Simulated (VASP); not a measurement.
CuCl, 2 atoms in the cell. It takes space group R3m (No. 160, trigonal). Conventional cell: a = 3.834 Å, b = 3.834 Å, c = 9.206 Å, α = 90.00°, β = 90.00°, γ = 120.00°. Cu (site symmetry 3m) has 4 Cl at 2.32 to 2.38 Å as nearest neighbours. Cl (site symmetry 3m) has 4 Cu at 2.32 to 2.38 Å as nearest neighbours. The cell is a database's computed one.

- Program: VASP 6.6.1
- Task: single point
- Functional: PBE
- Potentials or basis: VASP PAW PBE potentials, release 64 (Cu_GW, Cl_GW)
- Cutoff: 450 eV
- k mesh: 6 × 6 × 6
- Occupations: gaussian, width 0.02 eV
- Spin: no spin polarisation
- Further INCAR settings: ALGO = Normal; EDIFF = 1e-06; NBANDS = 16

Potentials or basis: VASP PAW PBE potentials, release 64 (Cu_GW, Cl_GW).

The run is started by

```sh
$ cat potpaw_PBE.64/Cu_GW/POTCAR potpaw_PBE.64/Cl_GW/POTCAR > POTCAR
$ mpirun -np 1 vasp_std > vasp.out
```

Hardware: 1 thread of Intel(R) Xeon(R) 6975P-C (Granite Rapids), with other jobs on the host.

Question: How long does it take, and how much memory?

Answer: Wall time 10 s on 1 thread of Intel(R) Xeon(R) 6975P-C (Granite Rapids), on a shared host, peak memory 0.17 GiB. Counts: scf iterations 13, k points 32.
